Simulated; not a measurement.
AlP with Si replacing P: which input changes reach the field gradients?

Cell: a supercell of AlP (zinc blende type, F-43m) built from an entry of the Crystallography Open Database (COD) (the entry's cell lengths or inner coordinates differ somewhat from later room-temperature determinations), with all atoms left at the host's positions.

Space group F-43m (No. 216); a = 16.3530 Å.

| site | Wyckoff | site symmetry | x | y | z |
| --- | --- | --- | --- | --- | --- |
| Al1 | 16e | .3m | 0.4167 | 0.0833 | 0.4167 |
| Al3 | 24g | 2.mm | 0.7500 | 0.0833 | 0.7500 |
| Al5 | 48h | ..m | 0.7500 | 0.9167 | 0.5833 |
| Al14 | 4d | -43m | 0.7500 | 0.7500 | 0.7500 |
| Al18 | 16e | .3m | 0.0833 | 0.5833 | 0.9167 |
| Si | 4a | -43m | 0.5000 | 0.0000 | 0.5000 |
| P29 | 48h | ..m | 0.6667 | 0.0000 | 0.6667 |
| P32 | 16e | .3m | 0.8333 | 0.8333 | 0.6667 |
| P36 | 16e | .3m | 0.1667 | 0.6667 | 0.8333 |
| P42 | 24f | 2.mm | 0.0000 | 0.6667 | 0.0000 |

One atom of each set is listed; the run and its k-mesh use a cell of 54 atoms with edges of 11.56, 11.56, 11.56 Å.

Reference run. All values are calculated (DFT, PBE, plane waves and PAW, scalar-relativistic, 420 eV cutoff, Γ-centred 2×2×2 k-points, Fermi–Dirac smearing 0.01 eV, cell charge -1), not measured.

It gives V_zz (10²¹ V/m²) Al1 -2.37 (η 0.00), P29 -1.05 (η 0.20), among others. Each of these runs changes the input as listed (caps on SCF iterations aside):

A. scf.occupations.width: 0.01 → not typed; scf.occupations.method: fermi_dirac → tetrahedron; basis.xc_grid: not typed → 4; scf.mixing.algorithm: not typed → msr1; scf.mixing.beta: not typed → 0.5
B. scf.convergence.dr2_threshold: not typed → 1e-05; scf.occupations.method: fermi_dirac → methfessel_paxton; scf.occupations.width: 0.01 → 0.3

Task: How does each run end, and how far do the gradients move?

Result: 

```csv
run,Al1 V_zz (η),P29 V_zz (η),"largest change of a gradient tensor, all atoms",note
A,-2.37 (0.00),-1.05 (0.20),0.00,converged
B,-2.39 (0.00),-1.07 (0.21),0.03,converged
```

Run B moves them most, on P29 (V_zz from -1.05 to -1.07).

Run B changes scf.convergence.dr2_threshold, scf.occupations together, so the table can't tell their shares apart.

On the reference run: The defect repeats with the cell of 54 atoms, so it feels its images: sites between two images don't show the values beside a lone defect, and zeros or small values of η there can come from the images' arrangement. A uniform background compensates the cell's charge. The neighbours have not yet relaxed around the defect (largest force 0.26 eV/Å), so a real crystal will differ.

Cost: 3 timed runs behind this (inputs of 54 atoms) needed 37 to 43 s of wall time each, on one thread of Intel Xeon Platinum 8488C (Sapphire Rapids). Launch command: `dft run input.yaml --threads 1 --pin off --max-ram 3072MiB --backend cpu --events-out ev --progress --plain --runs-dir out`. The machines were shared, and the program was a development build.
